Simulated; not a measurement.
Runs of the program on NbRh. The structure is tetragonal, space group P4/mmm (No. 123). Conventional cell: a = 2.842 Å, b = 2.842 Å, c = 3.809 Å, α = 90.00°, β = 90.00°, γ = 90.00°. Rh (site symmetry 4/mmm) is surrounded by 8 Nb at 2.77 Å and 4 Rh at 2.84 Å. Around Nb (site symmetry 4/mmm) lie 8 Rh at 2.77 Å and 4 Nb at 2.84 Å.

| task | level | spin | cell | k mesh | points for each segment of the path | gap on the mesh (eV) | pressure (GPa) | relaxed volume (Å³/atom) |
| --- | --- | --- | --- | --- | --- | --- | --- | --- |
| relaxation of cell and atoms | RPBE | off | relaxed | 9 × 9 × 7 | - | none | 0.0 | (a) |
| relaxation of cell and atoms | PBEsol+D4 | off | relaxed | 9 × 9 × 7 | - | none | 0.0 | 15.10 |
| band structure | revPBE | off | as given | 9 × 9 × 7 | 14 | none | (c) | - |
| relaxation of cell and atoms | RPBE+D3(BJ) | off | relaxed | 9 × 9 × 7 | - | none | 0.0 | 13.44 |
| band structure | PBEsol | SOC, no magnetisation | as given | 7 × 7 × 5 | 14 | none | -0.4 | - |
| relaxation of cell and atoms | RPBE+D4 | off | relaxed | 9 × 9 × 7 | - | none | 0.0 | 15.40 |
| relaxation of cell and atoms | PBEsol+D3(BJ) | off | relaxed | 9 × 9 × 7 | - | none | 0.0 | 14.84 |
| band structure | PBEsol | off | as given | 9 × 9 × 7 | 14 | none | -1.0 | - |
| relaxation of cell and atoms | PBE+D4 | off | relaxed | 9 × 9 × 7 | - | none | 0.0 | (b) |
| relaxation of cell and atoms | LDA | off | relaxed | 9 × 9 × 7 | - | none | 0.0 | 14.99 |
| band structure | LDA | SOC, no magnetisation | as given | 7 × 7 × 5 | 14 | none | -5.4 | - |
| relaxation of cell and atoms | PBEsol | off | relaxed | 9 × 9 × 7 | - | none | 0.0 | 15.30 |

Alike in all rows: potentials or basis built-in PAW; cutoff (eV) 420; smearing fermi-dirac 0.05 eV.

Fill in the values left out.

(a) 16.11; (b) 15.48; (c) 9.9.

Caveats: the PAW data sets come from PBE, with cores solved anew for the run's functional, which leaves a small shift of forces and pressure (some runs); the plane-wave basis is chosen anew once the cell has moved, so the energies of steps on either side of that aren't comparable (some runs); pairwise dispersion overbinds metals, which lowers pressure and volume (some runs); the volume moved by -13 % from the deposited cell, more than functionals usually miss (some runs).

A k mesh can miss the band edges, and rows without SOC leave out spin-orbit coupling on Nb, Rh.

A gap of «none» marks a metal or a gap under the smearing width.

Time and hardware: 12 timed runs behind this (inputs of 2 atoms) took 2.1 to 18 s of wall time each (median 7 s), on 2 threads of Arm Neoverse V1. Among them: PBEsol band structure, 2.1 s; RPBE+D4 cell relaxation, 6.3 s; PBE+D4 cell relaxation, 6.9 s; PBEsol+D3(BJ) cell relaxation, 7.4 s; PBEsol+D4 cell relaxation, 7.6 s; PBEsol band structure with spin-orbit coupling, 18 s. Launch command: `dft run input.yaml --threads 2 --pin off --max-ram 5632MiB --backend cpu --events-out ev --progress --plain --runs-dir out`. The times give a sense of scale, and aren't a controlled comparison. The hosts were shared, so the times are rough. The program was a development build.
